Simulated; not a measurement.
A plane-wave DFT run (scalar-relativistic PAW potentials unless the input names others): input and command.

```yaml
crystal:
  lattice:
    - [1.6002289337, 0.9238926057, 5.8771646679]
    - [-1.6002289337, 0.9238926057, 5.8771646679]
    - [0.0, -1.8477852113, 5.8771646679]
  atoms:
    - { symbol: W, position: [0.9993445368, 0.9993445368, 0.9993445368] }
    - { symbol: S, position: [0.7527776226, 0.7527776226, 0.7527776226] }
    - { symbol: S, position: [0.5791778407, 0.5791778407, 0.5791778407] }
basis:
  ecutwfc: 420
kpoints:
  mp_grid: { grid: [12, 12, 12] }
hamiltonian:
  xc: pbe
  dispersion: d3bj
scf:
  occupations: { method: gaussian, width: 0.05 }
  convergence: { dr2_threshold: 1.0e-14 }
  max_iter: 100
output:
  forces: true
  eigenvalues: true
  stress: true
```

```bash
dft run input.yaml --threads 1 --pin off --max-ram 2560MiB --backend cpu --events-out ev --progress --plain --runs-dir out
```

Abridged log:
```
Basis set: ecut = 420 eV, 1027 PW (Γ), FFT grids on a1−a3, a2−a3, a3, exchange–correlation on 48×48×90 points (8 copies of the dense FFT grid, shifted against one another)
Bands: 17, of which v1, the nominal top of the filled ones, is band 13 counted from 1 (12 counted from 0)
Symmetry: 6 space group operations
k-points: 189 of 1728 (time reversal used)
SCF iter   1: F=—  HF=-12192.619669 eV  |F-HF|=—  |Δ(HF+E_count)|=         —  Δρ=4.92e-3  dr2=4.75e-3  ethr=1.77e-3  ⟨swp⟩=5.8  Hψ=18241  notcnv=0
SCF iter   2: F=—  HF=-12192.622779 eV  |F-HF|=—  |Δ(HF+E_count)|=   3.11e-3  Δρ=2.56e-3  dr2=1.49e-3  ethr=1.83e-5  ⟨swp⟩=2.0  Hψ=6160  notcnv=0
SCF iter   3: F=—  HF=-12192.624238 eV  |F-HF|=—  |Δ(HF+E_count)|=   1.46e-3  Δρ=1.19e-3  dr2=2.12e-4  ethr=5.74e-6  ⟨swp⟩=2.0  Hψ=4499  notcnv=0
SCF iter   4: F=—  HF=-12192.624733 eV  |F-HF|=—  |Δ(HF+E_count)|=   4.95e-4  Δρ=7.38e-5  dr2=6.02e-6  ethr=8.15e-7  ⟨swp⟩=2.0  Hψ=4912  notcnv=0
SCF iter   5: F=—  HF=-12192.624730 eV  |F-HF|=—  |Δ(HF+E_count)|=   2.58e-6  Δρ=1.36e-5  dr2=6.36e-8  ethr=2.32e-8  ⟨swp⟩=2.0  Hψ=4536  notcnv=0
SCF iter   6: F=—  HF=-12192.624730 eV  |F-HF|=—  |Δ(HF+E_count)|=   7.65e-9  Δρ=2.65e-6  dr2=4.14e-9  ethr=2.44e-10  ⟨swp⟩=2.0  Hψ=5477  notcnv=0
SCF iter   7: F=—  HF=-12192.624730 eV  |F-HF|=—  |Δ(HF+E_count)|=   1.41e-9  Δρ=7.02e-7  dr2=2.90e-10  ethr=1.59e-11  ⟨swp⟩=2.2  Hψ=4895  notcnv=0
SCF iter   8: F=—  HF=-12192.624730 eV  |F-HF|=—  |Δ(HF+E_count)|=  2.09e-10  Δρ=1.37e-7  dr2=7.86e-12  ethr=1.12e-12  ⟨swp⟩=2.0  Hψ=4749  notcnv=0
SCF iter   9: F=—  HF=-12192.624730 eV  |F-HF|=—  |Δ(HF+E_count)|=  1.64e-11  Δρ=2.84e-8  dr2=3.38e-13  ethr=3.02e-14 (applied; sched 1.00e-12)  ⟨swp⟩=2.0  Hψ=4888  notcnv=0
SCF iter  10: F=-12192.624730 eV  HF=-12192.624730 eV  |F-HF|=1.82e-12  |Δ(HF+E_count)|=  1.82e-12  Δρ=4.02e-9  dr2=4.81e-15  ethr=1.00e-12  ⟨swp⟩=3.1  Hψ=13580  notcnv=0
SCF 1 converged in 10 iterations: F = -12192.624730 eV  dr2 = 4.81e-15
SCF converged after 10 iterations
Free energy (F): -12192.624730 eV
Harris-Foulkes:  -12192.624730 eV  (|F-HF|=1.82e-12)
Internal energy: -12192.624730 eV  (E = F + TS)
E sigma→0 (E₀):  -12192.624730 eV
Fermi energy:    12.758659 eV
  E_disp       = -1.312109  (pairwise vdW)
--- Forces (eV/Å), atoms counted from 1 ---
  atom   1  W      0.00000000     0.00000000     0.00174717
  atom   2  S      0.00000000     0.00000000     0.50666884
  atom   3  S      0.00000000     0.00000000    -0.50841605
--- Stress (GPa, compression-positive) ---
       -2.038910       0.000000       0.000000
        0.000000      -2.038910       0.000000
        0.000000       0.000000       5.582627
  P = ⅓ Tr σ = 0.5016 GPa (5.016 kbar)
```

One setting here is needlessly strict: a threshold far tighter than needed (scf.convergence.dr2_threshold: not typed → 1e-14). It leaves the result as it was and can only cost iterations: the run converged in 10 SCF iterations (reference: 6) with an energy at zero smearing within 0.01 meV/atom of the reference's, pressure 0.50 GPa, largest force 0.508 eV/Å, gap on the mesh 0.63 eV. A reference run from the same start on usual settings converged with pressure 0.50 GPa, largest force 0.508 eV/Å, gap on the mesh 0.63 eV.

Time: 15 s on 1 thread of Arm Neoverse V2, on a shared host, peak memory 0.44 GiB.